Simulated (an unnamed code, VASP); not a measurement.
Given: the input of a run of VASP 6.6.1 on TiSi.

INCAR

```
PREC = Accurate
ENCUT = 520
EDIFF = 1E-7
ISMEAR = -1
SIGMA = 0.05
LREAL = False
LASPH = True
NELM = 60
ALGO = Normal
ISIF = 2
LWAVE = False
LCHARG = False
GGA = PS
NBANDS = 15
```

KPOINTS

```
Automatic mesh
0
Gamma
  7 10 10
```

Contents of POSCAR:

```
TiSi
1.0
    3.7734519297      0.0000000000      0.0000000000
    0.0000000000      1.7945711514      2.1251216345
    0.0000000000     -1.7945711514      2.1251216345
Ti Si
1 1
Direct
    0.0000000000      0.0448360000      0.0448360000
    0.5000000000      0.5566640000      0.5566640000
```

Potentials or basis: VASP PAW PBE potentials, release 64 (Ti_sv, Si).

The run is started by

```sh
$ cat potpaw_PBE.64/Ti_sv/POTCAR potpaw_PBE.64/Si/POTCAR > POTCAR
$ mpirun -np 1 vasp_std > vasp.out
```

Q: Translate it to the unnamed code. Potentials there: unnamed-code PAW.

A: As run (the cutoff follows the program's own potentials):

Contents of input.yaml:

```yaml
crystal:
  lattice:
    - [3.7734519297, 0.0, 0.0]
    - [0.0, 1.7945711514, 2.1251216345]
    - [0.0, -1.7945711514, 2.1251216345]
  atoms:
    - { symbol: Ti, position: [0.0, 0.044836, 0.044836] }
    - { symbol: Si, position: [0.5, 0.556664, 0.556664] }
hamiltonian:
  xc: pbesol
  pseudopotentials: { kind: paw }
kpoints:
  mp_grid: { grid: [7, 10, 10] }
scf:
  occupations: { method: fermi_dirac, width: 0.05 }
output:
  forces: true
  stress: true
  eigenvalues: true
```

Potentials or basis: unnamed-code PAW.

The run is started by

```console
$ dft run input.yaml --threads 1 --pin off --max-ram 3584MiB --backend cpu --events-out ev --progress --plain --runs-dir out
```

Both were run:

|  | VASP | unnamed code | unnamed code less VASP |
| --- | --- | --- | --- |
| gap on the k mesh at the Fermi level (eV) | none | none | - |
| pressure (GPa) | -1.7 | -1.7 | -0.05 |
| largest component of the traceless stress (GPa) | 1.51 | 1.44 | -0.072 |
| rms of the force components (eV/Å) | 0.028 | 0.028 | -0.0001 |

Atom by atom the forces differ by 0.000 eV/Å (rms over components). A gap of «none» marks a metal or a gap that the smearing closes. The functional is the same, so the differences come from potentials, cutoffs and numerics.

Caveats: the PAW data sets were made with another functional, which shifts forces and pressure a little (VASP); the PAW data sets come from PBE, with cores solved anew for the run's functional, which leaves a small shift of forces and pressure (unnamed code).

Time and hardware:

- unnamed code: 4.2 s of wall time on 1 thread of an Intel Xeon at 2.3 GHz, started by `dft run input.yaml --threads 1 --pin off --max-ram 3584MiB --backend cpu --events-out ev --progress --plain --runs-dir out`.

Each run was timed once on a host shared with other jobs, which can slow it. A time includes anything else that the run computed. The unnamed code was a development build. These times show the scale of the cost.
